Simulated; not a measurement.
# TiNi under changes of volume

One of the cells (13.340 Å³/atom); the others are scaled copies at fixed shape and fractional positions:

```xyz
2
Lattice="2.9881 0.0000 0.0000 0.0000 2.9881 0.0000 0.0000 0.0000 2.9881" Properties=species:S:1:pos:R:3 pbc="T T T"
Ni    0.0000    0.0000    0.0000
Ti    1.4940    1.4940    1.4940
```

The cell comes from a database or a generator and needn't be the stable form of this composition.

| Property | Result |
| --- | --- |
| Program | unnamed code |
| Functional | LDA |
| Potentials or basis | built-in PAW |
| Cutoff | 420 eV (not typed: the program's choice for these potentials) |
| k mesh | 9 × 9 × 9 |
| Occupations | fermi-dirac, width 0.05 eV |
| Spin | collinear spin, ferromagnetic start |
| Starting moments | [1.0, 1.0] μB |

```tsv
volume (Å³/atom)	energy over the lowest point (meV/atom)	pressure (GPa)
12.539	0.00	2.1
12.806	0.15	-1.9
13.073	6.60	-5.5
13.340	18.69	-8.7
13.606	35.83	-11.6
13.873	?	?
14.140	83.21	-16.5
```

Q: What does the run at 13.873 Å³/atom give?

A: Energy over the lowest point 57.50 meV/atom; pressure -14.2 GPa.

Worked out: A Birch-Murnaghan fit of order 3 (a polynomial in V^(-2/3)) to the other rows has its minimum at 12.67 Å³/atom with B0 = V·E''(V) = 191 GPa and B' = 4.3. It gives 57.49 meV/atom at 13.873 Å³/atom, against the run's 57.50, and -dE/dV = -14.3 GPa, against -14.2.

Energies are extrapolated to zero smearing.

Caveats: the PAW data sets come from PBE, with cores solved anew for the run's functional, which leaves a small shift of forces and pressure; the starting moments weren't kept.

Time and hardware: 7 timed runs behind this (LDA single point; inputs of 2 atoms) took 2.1 to 3 s of wall time each (median 2.5 s), on 2 threads of Arm Neoverse V1. Launch command: `dft run input.yaml --threads 2 --pin off --max-ram 5632MiB --backend cpu --events-out ev --progress --plain --runs-dir out`. The hosts were shared, so the times are rough. The program was a development build.
